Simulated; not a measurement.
**Calculated electric field gradients for Si₃Mo₅**

The cell is a Materials Project structure (computed, not necessarily an observed phase), its atoms then relaxed with PBE in this cell.

```yaml
crystal:
  lattice:
    - [-4.82302, 4.82302, 2.44856]
    - [4.82302, -4.82302, 2.44856]
    - [4.82302, 4.82302, -2.44856]
  atoms:
    - { symbol: Si, position: [0.83257, 0.66743, 0.50000] }
    - { symbol: Si, position: [0.33257, 0.83257, 0.16515] }
    - { symbol: Si, position: [0.66743, 0.16743, 0.83485] }
    - { symbol: Si, position: [0.16743, 0.33257, 0.50000] }
    - { symbol: Si, position: [0.75000, 0.75000, 0.00000] }
    - { symbol: Si, position: [0.25000, 0.25000, 0.00000] }
    - { symbol: Mo, position: [0.92339, 0.22419, 0.14758] }
    - { symbol: Mo, position: [0.07661, 0.77581, 0.85242] }
    - { symbol: Mo, position: [0.22419, 0.07661, 0.30081] }
    - { symbol: Mo, position: [0.77581, 0.92339, 0.69919] }
    - { symbol: Mo, position: [0.27581, 0.57661, 0.85242] }
    - { symbol: Mo, position: [0.42339, 0.27581, 0.69919] }
    - { symbol: Mo, position: [0.57661, 0.72419, 0.30081] }
    - { symbol: Mo, position: [0.72419, 0.42339, 0.14758] }
    - { symbol: Mo, position: [0.25000, 0.75000, 0.50000] }
    - { symbol: Mo, position: [0.75000, 0.25000, 0.50000] }
```

Sites (sets of like atoms) are named by element and the number of their first atom in this list.

Computed with an electronic-structure code: DFT, PBE, plane waves and PAW (field gradients read without the response of the frozen cores, which leaves them typically 4 to 6 % off), scalar-relativistic, 420 eV cutoff, Γ-centred 8×8×8 k-points, Fermi–Dirac smearing 0.05 eV.

V_zz is the principal component of the electric field gradient with the largest magnitude, η = (V_xx − V_yy)/V_zz and C_Q = eQV_zz/h. Directions are in the Cartesian axes of the cell vectors above, for the atom listed; none is given where the gradient is under 0.02 or η is above 0.95.

```json
{"site": "Si1", "first atom": "1", "first shell": "10 Mo at 2.53–2.80 Å", "V_zz (10²¹ V/m²)": "3.86", "η": "0.34", "direction of V_zz (x, y, z)": "0.00 0.00 1.00"}
{"site": "Si5", "first atom": "5", "first shell": "2 Si at 2.45 Å, 8 Mo at 2.59 Å", "V_zz (10²¹ V/m²)": "3.16", "η": "0.00", "direction of V_zz (x, y, z)": "0.00 0.00 1.00"}
{"site": "Mo7", "first atom": "7", "first shell": "6 Si at 2.53–2.80 Å, 9 Mo at 2.72–3.23 Å", "V_zz (10²¹ V/m²)": "4.02", "η": "0.89", "direction of V_zz (x, y, z)": "0.00 0.00 1.00"}
{"site": "Mo15", "first atom": "15", "first shell": "10 Mo at 2.45–3.02 Å, 4 Si at 2.59 Å", "V_zz (10²¹ V/m²)": "1.22", "η": "0.00", "direction of V_zz (x, y, z)": "0.00 0.00 1.00"}
```

An axis of threefold or higher order runs through Si5 and Mo15, so V_zz lies along it and η is zero.

With no gap above 0.1 eV, as in a metal, the gradients can converge slowly in k. Without spin–orbit coupling (the program notes it for Mo) the gradients can shift by some per cent, and by up to a factor of two, as the program warns.

The relaxation (2 steps) took 80 s of wall time (80 s of CPU time) and 1.3 GiB at its peak, on 1 thread of Intel Xeon 6975P-C (Granite Rapids) (x86_64; 16 cores open to the job, memory cap 3.0 GiB, no GPU), a shared host with a load of 0.8 a core.
